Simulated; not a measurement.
# Hf6F in the unnamed code: further runs, part 2 of 2

unnamed code.

### 3 Single point, PBE

Input file input.yaml:

```yaml
crystal:
  lattice:
    - [6.2527034153, 0.0, 0.0]
    - [-2.0842344718, 5.8951053143, 0.0]
    - [0.0, 0.0, 23.1053109602]
  atoms:
    - { symbol: Hf, position: [0.25, 0.25, 0.3462407415] }
    - { symbol: Hf, position: [0.25, 0.75, 0.3462407415] }
    - { symbol: Hf, position: [0.75, 0.25, 0.3462407415] }
    - { symbol: Hf, position: [0.75, 0.75, 0.3462407415] }
    - { symbol: Hf, position: [0.5, 0.5, 0.4567199073] }
    - { symbol: Hf, position: [0.5, 0.0, 0.4567199073] }
    - { symbol: Hf, position: [0.0, 0.5, 0.4567199073] }
    - { symbol: Hf, position: [0.0, 0.0, 0.4567199073] }
    - { symbol: Hf, position: [0.75, 0.75, 0.5671990731] }
    - { symbol: Hf, position: [0.75, 0.25, 0.5671990731] }
    - { symbol: Hf, position: [0.25, 0.75, 0.5671990731] }
    - { symbol: Hf, position: [0.25, 0.25, 0.5671990731] }
    - { symbol: F, position: [0.439744599, 0.1746369183, 0.6892489345] }
    - { symbol: F, position: [0.25, 0.25, 0.6892489345] }
hamiltonian:
  xc: pbe
  pseudopotentials: { kind: paw, source: jth }
kpoints:
  mp_grid: { grid: [5, 5, 1] }
scf:
  occupations: { method: fermi_dirac, width: 0.05 }
output:
  forces: true
  eigenvalues: true
  write_density: true
  write_potential: true
  elf: true
  volumetric_format: npy
efield:
  axis: 3
  dipole_correction: true
  ramp_width: 0.04
```

Potentials or basis: JTH PAW.

Started as:

```bash
dft run input.yaml --threads 4 --pin off --max-ram 11264MiB --backend cpu --events-out ev --progress --plain --runs-dir out
```

What it wrote:

```text
Warning: the checks of this Hf dataset prove no rule for summing its radial tables, as where they were carried onto another mesh than they were made on, and Gregory's rule is taken, under which a leading mesh point left out moves its sums only by what lay on the interval it spanned. That does not make them correct, and they differ from Quantum ESPRESSO's on this file; a re-export a fraction of a mesh step off can move them. hamiltonian.pseudopotentials.radial_quadrature: simpson_from_first_knot sums it by `pw.x`'s rule; on a PAW file no value gives `pw.x`'s numbers. What more to know: hamiltonian.pseudopotentials.radial_quadrature, in the input reference
Warning: the checks of this F dataset prove no rule for summing its radial tables, as where they were carried onto another mesh than they were made on, and Gregory's rule is taken, under which a leading mesh point left out moves its sums only by what lay on the interval it spanned. That does not make them correct, and they differ from Quantum ESPRESSO's on this file; a re-export a fraction of a mesh step off can move them. hamiltonian.pseudopotentials.radial_quadrature: simpson_from_first_knot sums it by `pw.x`'s rule; on a PAW file no value gives `pw.x`'s numbers. What more to know: hamiltonian.pseudopotentials.radial_quadrature, in the input reference
Warning: RAYON_NUM_THREADS=4 ignored (pool sized by the plan → 4); use --threads N
[... 93 lines left out ...]
  k-point 1: bands = ["-60.4200", "-60.3809", "-60.3738", "-60.3482", "-60.3320", "-60.3103", "-60.3048", "-60.2884", "-59.8019", "-59.7809", "-59.7756", "-59.7589", "-29.2200", "-29.1842", "-29.1682", "-29.1589", "-29.1397", "-29.1373", "-29.1133", "-29.0995", "-29.0959", "-29.0523", "-29.0517", "-29.0059", "-29.0010", "-28.9908", "-28.9510", "-28.9421", "-28.7991", "-28.7524", "-28.7330", "-28.7184", "-28.7031", "-28.6897", "-28.6577", "-28.6464", "-28.6134", "-28.6028", "-28.5822", "-28.4275", "-28.3530", "-28.3325", "-28.3262", "-28.2979", "-28.2242", "-28.2161", "-28.1775", "-28.1583", "-26.0534", "-19.9799", "-7.5116", "-5.4846", "-5.1871", "-4.1734", "-2.8661", "-2.0147", "-1.7824", "-1.5293", "-1.4898", "-1.0132", "-0.8644", "-0.7232", "-0.6843", "-0.2193", "-0.1253", "-0.0570", "-0.0388", "0.1737", "1.0378", "1.2149", "1.3172", "1.5075", "1.5267", "1.5313", "1.5538", "1.5716", "1.8070", "1.8752", "1.8991", "1.9189", "2.0068", "2.0229", "2.1149", "2.1883", "2.2464", "2.3682", "2.4286", "2.5393", "2.8403", "2.9157", "3.1393", "3.1880", "3.3222", "3.8769", "3.8957"]
  k-point 2: bands = ["-60.4176", "-60.3826", "-60.3719", "-60.3508", "-60.3255", "-60.3168", "-60.3000", "-60.2933", "-59.7954", "-59.7873", "-59.7705", "-59.7641", "-29.1952", "-29.1490", "-29.1452", "-29.1205", "-29.1163", "-29.1064", "-29.0809", "-29.0616", "-29.0533", "-29.0411", "-29.0130", "-28.9839", "-28.9818", "-28.9771", "-28.9476", "-28.9047", "-28.9005", "-28.8492", "-28.8378", "-28.8038", "-28.7184", "-28.6729", "-28.6488", "-28.6379", "-28.6326", "-28.6122", "-28.4766", "-28.3933", "-28.3430", "-28.3364", "-28.3354", "-28.3189", "-28.3083", "-28.3073", "-28.1749", "-28.1701", "-26.0534", "-19.9800", "-7.5108", "-5.4764", "-5.1912", "-3.4794", "-2.5022", "-2.2231", "-2.0080", "-1.7731", "-1.4553", "-0.8199", "-0.5274", "-0.4727", "-0.1985", "-0.1557", "0.1115", "0.3618", "0.4556", "0.7477", "1.0056", "1.1739", "1.2241", "1.3400", "1.3675", "1.4501", "1.5043", "1.5619", "1.7036", "1.7869", "1.8232", "1.8467", "1.8954", "1.9287", "1.9735", "2.0806", "2.1181", "2.1367", "2.2485", "2.4042", "2.5154", "2.5440", "2.6497", "2.9590", "3.5736", "3.6203", "3.6961"]
  k-point 12: bands = ["-60.4168", "-60.3790", "-60.3750", "-60.3521", "-60.3247", "-60.3123", "-60.3036", "-60.2951", "-59.7942", "-59.7836", "-59.7733", "-59.7663", "-29.1616", "-29.1463", "-29.1117", "-29.1061", "-29.0948", "-29.0860", "-29.0711", "-29.0654", "-29.0584", "-29.0351", "-29.0080", "-28.9929", "-28.9833", "-28.9726", "-28.9409", "-28.8917", "-28.8816", "-28.8555", "-28.8195", "-28.8096", "-28.7633", "-28.7140", "-28.7032", "-28.6724", "-28.6040", "-28.5798", "-28.4827", "-28.3745", "-28.3423", "-28.3337", "-28.3251", "-28.3236", "-28.3224", "-28.3079", "-28.2283", "-28.2033", "-26.0533", "-19.9803", "-7.5036", "-5.4733", "-5.1873", "-3.5409", "-2.2839", "-2.0107", "-1.9436", "-1.7753", "-1.2695", "-1.0148", "-0.8771", "-0.4136", "-0.3030", "-0.0748", "0.1112", "0.2639", "0.5098", "0.5979", "1.0659", "1.1906", "1.3021", "1.4165", "1.4316", "1.6289", "1.6886", "1.7313", "1.7513", "1.7882", "1.8746", "1.9075", "2.0636", "2.1333", "2.1864", "2.2753", "2.2980", "2.3503", "2.3872", "2.4375", "2.5267", "2.6475", "2.7930", "3.1973", "3.5963", "3.6062", "3.7344"]
```

It took 6.7 min on 4 threads of Arm Neoverse V2, shared host; peak memory 8.7 GiB.

What came out:

```
Free energy                     : -115270.4939 eV
Largest force                   : 7.244 eV/Å
Band gap on the k mesh          : none (metal or under the smearing width)
Work function of the upper face : 5.17 eV
Work function of the lower face : 4.22 eV
Dipole across the slab          : -0.193 e·Å
```

Forces in eV/Å, atoms in the order of the input:
```
Hf   0.003  0.001  0.706
Hf  -0.004 -0.001  0.645
Hf  -0.002  0.000  0.653
Hf   0.001  0.000  0.679
Hf   0.002  0.043 -0.047
Hf  -0.011 -0.012  0.019
Hf   0.026 -0.011  0.006
Hf  -0.029 -0.024 -0.027
Hf   0.046  0.022 -0.803
Hf   0.054  0.011 -0.518
Hf  -0.017 -0.105 -0.675
Hf  -0.113  0.074  0.285
F    6.869 -2.293 -0.211
F   -6.824  2.295 -0.711
```

Spin-orbit coupling is left out, which matters for the levels of Hf.

### 4 Single point, PBE

Edit input.yaml of step 3 so:

```diff
@@ -22,3 +22,3 @@
   xc: pbe
-  pseudopotentials: { kind: paw, source: jth }
+  pseudopotentials: { kind: paw, source: dft }
 kpoints:
@@ -30,6 +30,2 @@
   eigenvalues: true
-  write_density: true
-  write_potential: true
-  elf: true
-  volumetric_format: npy
 efield:
```

Potentials or basis: unnamed-code PAW earlier set.

Started as:

```bash
dft run input.yaml --threads 4 --pin off --max-ram 11264MiB --backend cpu --events-out ev --progress --plain --runs-dir out
```

What it wrote:

```text
[... 95 lines left out ...]
  k-point 1: bands = ["-59.3237", "-59.2878", "-59.2801", "-59.2558", "-59.2394", "-59.2176", "-59.2122", "-59.1956", "-58.7295", "-58.7085", "-58.7031", "-58.6863", "-28.1365", "-28.1030", "-28.0802", "-28.0760", "-28.0583", "-28.0553", "-28.0265", "-28.0129", "-28.0067", "-27.9628", "-27.9618", "-27.9224", "-27.9126", "-27.9021", "-27.8622", "-27.8586", "-27.7144", "-27.6691", "-27.6489", "-27.6345", "-27.6199", "-27.6174", "-27.5740", "-27.5636", "-27.5391", "-27.5188", "-27.5086", "-27.3564", "-27.2797", "-27.2602", "-27.2540", "-27.2255", "-27.1519", "-27.1433", "-27.1044", "-27.0846", "-25.0067", "-18.9705", "-9.3332", "-9.3299", "-9.3247", "-9.3130", "-9.3076", "-9.3034", "-9.2992", "-9.2983", "-9.2925", "-9.2916", "-9.2869", "-9.2843", "-9.2814", "-9.2794", "-9.2726", "-9.2696", "-9.2683", "-9.2617", "-9.2612", "-9.2601", "-9.2442", "-9.2426", "-9.2410", "-9.2404", "-9.2375", "-9.2352", "-9.2324", "-9.2300", "-9.2290", "-9.2263", "-9.2256", "-9.2254", "-9.2225", "-9.2194", "-9.2163", "-9.2143", "-9.2114", "-9.2102", "-9.2080", "-9.2040", "-9.2033", "-9.2020", "-9.1987", "-9.1978", "-9.1968", "-9.1960", "-9.1934", "-9.1898", "-9.1889", "-9.1872", "-9.1848", "-9.1821", "-9.1646", "-9.1641", "-9.1578", "-9.1504", "-8.7279", "-8.7240", "-8.7184", "-8.7144", "-8.7091", "-8.7079", "-8.7075", "-8.7051", "-8.7018", "-8.7007", "-8.6992", "-8.6950", "-8.6790", "-8.6788", "-8.6774", "-8.6772", "-8.6749", "-8.6739", "-8.6738", "-8.6735", "-8.6733", "-8.6717", "-8.6708", "-8.6704", "-8.6687", "-8.6686", "-8.6671", "-8.6662", "-6.5098", "-4.4586", "-4.1631", "-3.1220", "-1.8127", "-0.9888", "-0.7580", "-0.4795", "-0.4379", "0.0335", "0.1839", "0.3225", "0.3613", "0.8295", "0.9255", "0.9863", "1.0046", "1.2197", "2.0870", "2.2622", "2.3646", "2.5500", "2.5702", "2.5750", "2.5965", "2.6114", "2.8498", "2.9257", "2.9496", "2.9683", "3.0496", "3.0727", "3.1698", "3.2392", "3.3005", "3.4267", "3.4861", "3.5955", "3.8804", "3.9698", "4.1815", "4.2385", "4.3806", "4.9180", "4.9479", "5.1226", "5.6016", "5.7315", "5.9838", "6.1062", "6.1560", "6.2640", "6.4193", "6.4562", "6.4920", "6.5816", "6.6226", "6.6711", "6.7775", "6.8286", "6.8528", "6.9037"]
  k-point 2: bands = ["-59.3210", "-59.2899", "-59.2779", "-59.2586", "-59.2329", "-59.2241", "-59.2073", "-59.2005", "-58.7230", "-58.7149", "-58.6980", "-58.6916", "-28.1111", "-28.0672", "-28.0555", "-28.0341", "-28.0306", "-28.0244", "-27.9903", "-27.9740", "-27.9669", "-27.9528", "-27.9258", "-27.8986", "-27.8956", "-27.8916", "-27.8617", "-27.8215", "-27.8164", "-27.7663", "-27.7543", "-27.7206", "-27.6334", "-27.5905", "-27.5651", "-27.5650", "-27.5486", "-27.5387", "-27.4037", "-27.3216", "-27.2698", "-27.2638", "-27.2625", "-27.2468", "-27.2359", "-27.2350", "-27.1019", "-27.0969", "-25.0067", "-18.9705", "-9.3322", "-9.3294", "-9.3217", "-9.3100", "-9.3064", "-9.3036", "-9.3003", "-9.2966", "-9.2936", "-9.2914", "-9.2853", "-9.2840", "-9.2802", "-9.2759", "-9.2721", "-9.2718", "-9.2682", "-9.2625", "-9.2622", "-9.2618", "-9.2453", "-9.2430", "-9.2422", "-9.2405", "-9.2347", "-9.2341", "-9.2302", "-9.2299", "-9.2273", "-9.2268", "-9.2257", "-9.2216", "-9.2196", "-9.2189", "-9.2176", "-9.2123", "-9.2109", "-9.2070", "-9.2057", "-9.2052", "-9.2045", "-9.2038", "-9.2025", "-9.2012", "-9.1982", "-9.1966", "-9.1935", "-9.1927", "-9.1916", "-9.1897", "-9.1869", "-9.1847", "-9.1657", "-9.1652", "-9.1621", "-9.1589", "-8.7234", "-8.7199", "-8.7163", "-8.7092", "-8.7077", "-8.7063", "-8.7037", "-8.7009", "-8.6986", "-8.6965", "-8.6956", "-8.6930", "-8.6871", "-8.6852", "-8.6825", "-8.6815", "-8.6787", "-8.6778", "-8.6762", "-8.6747", "-8.6729", "-8.6726", "-8.6719", "-8.6718", "-8.6710", "-8.6701", "-8.6693", "-8.6684", "-6.5090", "-4.4507", "-4.1672", "-2.4273", "-1.4504", "-1.1699", "-0.9812", "-0.7489", "-0.4037", "0.2343", "0.5235", "0.5767", "0.8541", "0.8920", "1.1581", "1.4080", "1.5068", "1.7968", "2.0546", "2.2213", "2.2711", "2.3863", "2.4155", "2.4959", "2.5554", "2.6115", "2.7560", "2.8318", "2.8728", "2.8977", "2.9449", "2.9807", "3.0187", "3.1299", "3.1641", "3.1860", "3.3001", "3.4580", "3.5582", "3.5940", "3.7016", "4.0100", "4.6216", "4.6708", "4.7472", "5.0314", "5.0845", "5.2538", "5.4785", "5.6092", "6.1465", "6.1774", "6.2105", "6.2888", "6.2949", "6.3266", "6.3958", "6.4869", "6.5487", "6.5820", "6.7063", "6.8662"]
  k-point 12: bands = ["-59.3202", "-59.2856", "-59.2818", "-59.2598", "-59.2320", "-59.2196", "-59.2108", "-59.2023", "-58.7218", "-58.7112", "-58.7007", "-58.6938", "-28.0753", "-28.0590", "-28.0273", "-28.0179", "-28.0072", "-28.0011", "-27.9857", "-27.9824", "-27.9720", "-27.9463", "-27.9216", "-27.9080", "-27.8946", "-27.8845", "-27.8567", "-27.8071", "-27.7982", "-27.7730", "-27.7364", "-27.7260", "-27.6795", "-27.6313", "-27.6196", "-27.5884", "-27.5312", "-27.5064", "-27.4098", "-27.3031", "-27.2692", "-27.2612", "-27.2525", "-27.2515", "-27.2496", "-27.2354", "-27.1552", "-27.1306", "-25.0067", "-18.9709", "-9.3312", "-9.3279", "-9.3222", "-9.3104", "-9.3039", "-9.3019", "-9.2987", "-9.2981", "-9.2952", "-9.2884", "-9.2876", "-9.2838", "-9.2798", "-9.2756", "-9.2722", "-9.2689", "-9.2683", "-9.2651", "-9.2635", "-9.2627", "-9.2461", "-9.2423", "-9.2403", "-9.2387", "-9.2347", "-9.2334", "-9.2316", "-9.2274", "-9.2271", "-9.2255", "-9.2254", "-9.2243", "-9.2212", "-9.2171", "-9.2154", "-9.2125", "-9.2106", "-9.2102", "-9.2074", "-9.2061", "-9.2041", "-9.2029", "-9.2026", "-9.1992", "-9.1985", "-9.1967", "-9.1953", "-9.1916", "-9.1894", "-9.1892", "-9.1875", "-9.1855", "-9.1707", "-9.1700", "-9.1643", "-9.1608", "-8.7203", "-8.7163", "-8.7150", "-8.7072", "-8.7053", "-8.7022", "-8.7013", "-8.7005", "-8.7002", "-8.6956", "-8.6951", "-8.6933", "-8.6869", "-8.6858", "-8.6854", "-8.6819", "-8.6815", "-8.6800", "-8.6781", "-8.6777", "-8.6767", "-8.6763", "-8.6741", "-8.6733", "-8.6704", "-8.6688", "-8.6688", "-8.6674", "-6.5019", "-4.4475", "-4.1633", "-2.4887", "-1.2327", "-0.9748", "-0.8989", "-0.7505", "-0.2193", "0.0365", "0.1772", "0.6357", "0.7456", "0.9724", "1.1615", "1.3110", "1.5606", "1.6474", "2.1174", "2.2382", "2.3478", "2.4625", "2.4777", "2.6793", "2.7381", "2.7820", "2.8024", "2.8376", "2.9273", "2.9590", "3.1135", "3.1842", "3.2345", "3.3238", "3.3497", "3.4018", "3.4401", "3.4852", "3.5749", "3.6974", "3.8369", "4.2511", "4.6436", "4.6520", "4.7807", "4.9099", "5.0768", "5.2652", "5.2703", "5.3044", "5.3829", "5.5853", "5.6759", "5.9199", "6.2209", "6.3686", "6.3828", "6.4258", "6.4449", "6.6697", "6.9485", "7.1041"]
```

Run time: 8.9 min. Hardware: 4 threads of Arm Neoverse V2, shared host; peak memory 8.5 GiB.

Results:

```
Free energy                     : -190451.7851 eV
Largest force                   : 7.187 eV/Å
Band gap on the k mesh          : none (metal or under the smearing width)
Work function of the upper face : 5.14 eV
Work function of the lower face : 4.21 eV
Dipole across the slab          : -0.190 e·Å
```

Forces in eV/Å, atoms in the order of the input:
```
Hf   0.002  0.001  0.699
Hf  -0.003 -0.001  0.638
Hf  -0.002  0.000  0.647
Hf   0.001  0.001  0.673
Hf   0.002  0.044 -0.047
Hf  -0.011 -0.013  0.018
Hf   0.026 -0.011  0.005
Hf  -0.030 -0.024 -0.028
Hf   0.045  0.023 -0.795
Hf   0.056  0.011 -0.516
Hf  -0.017 -0.105 -0.669
Hf  -0.113  0.074  0.273
F    6.814 -2.275 -0.203
F   -6.769  2.276 -0.695
```

Levels at points of the mesh, in eV from the Fermi level:
| k point | band 159 | band 160 | band 161 | band 162 | band 163 | band 164 | band 165 | band 166 | band 167 | band 168 |
| --- | --- | --- | --- | --- | --- | --- | --- | --- | --- | --- |
| (0.00, 0.00, 0.00) | -0.35 | -0.32 | 0.03 | 0.09 | 0.11 | 0.12 | 0.13 | 0.17 | 0.40 | 0.45 |

Spin-orbit coupling is left out, which matters for the levels of Hf.

### 5 Summary

| potentials or basis | cutoff (eV) | gap on the mesh (eV) | largest force (eV/Å) | work function (eV) |
| --- | --- | --- | --- | --- |
| unnamed-code PAW | 420 | none | 7.23 | 5.15 |
| JTH PAW | 1500 | none | 7.24 | 5.17 |
| unnamed-code PAW earlier set | 1050 | none | 7.19 | 5.14 |

Alike in all rows: task single point; level PBE; no spin polarisation; cell F2 (flat) over a top site of the (1 1 0) slab of Hf, cut from the database cell, not relaxed; k mesh 5 × 5 × 1; smearing fermi-dirac 0.05 eV.

Total energies depend on the potentials used, so only differences within one code and one set of settings carry meaning.
